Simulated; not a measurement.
Ge: stiffness from a series of strains

```xyz
4
Lattice="3.9976 0.0000 0.0000 -1.9988 3.4620 0.0000 0.0000 0.0000 6.5994" Properties=species:S:1:pos:R:3 pbc="T T T"
Ge    1.9988    1.1540    0.4151
Ge    0.0000    2.3080    3.7148
Ge    1.9988    1.1540    2.8846
Ge    0.0000    2.3080    6.1843
```

Atoms are numbered in the order listed.

Structure from Materials Project entry mp-1007760 (possibly hypothetical), not relaxed further.

Theory: DFT, PBE, all-electron LAPW, scalar-relativistic.

Sampling and basis: a Γ-centred 11×11×6 k mesh, Fermi–Dirac smearing of 0.05 eV, basis error target 1 meV/atom, no spin polarisation.

The strain is applied along the Cartesian axes of the cell as listed (the other components stay zero). Fractional coordinates are held (clamped ions).

σ is the change of stress from the unstrained cell, whose pressure is 2.91 GPa (positive in compression); in σ tension is positive, so slopes are stress–strain coefficients at that pressure. In a metal the k mesh adds noise.

Only quantities that a quadratic follows smoothly over the whole series are listed; rougher ones are left out.

| εxx = εyy | σzz (GPa) | σxx (GPa) |
| --- | --- | --- |
| -0.0300 | -1.00 | -7.29 |
| -0.0200 | -0.61 | -4.56 |
| -0.0100 | -0.28 | -2.15 |
| 0.0000 | 0.00 | 0.00 |
| 0.0100 | 0.23 | 1.92 |
| 0.0300 | 0.60 | 5.18 |

Q: Fit the series and read off the stiffness at zero strain.

A: Least-squares fits y = p0 + p1 x + p2 x² to the rows give σzz (GPa): p1 = 26.5, p2 = -220; σxx (GPa): p1 = 207, p2 = -1200. So C13 + C23 = 26 GPa and C11 + C12 = 207 GPa, for these axes.

Q: One run, at εxx = εyy = 0.0200, is withheld. Predict its row.

A: The fits give 0.44, 3.68; the run gave 0.43, 3.65.

Cost: 7 timed runs behind this (inputs of 4 atoms) took 43 s to 3.5 min of wall time each (median 99 s), on one thread of Arm Neoverse V1 or Intel Xeon 6975P-C (Granite Rapids). Launch command: `dft run input.yaml --threads 1 --pin off --max-ram 4096MiB --backend cpu --events-out ev --progress --plain --runs-dir out`. The hosts were shared, and the program was a development build.
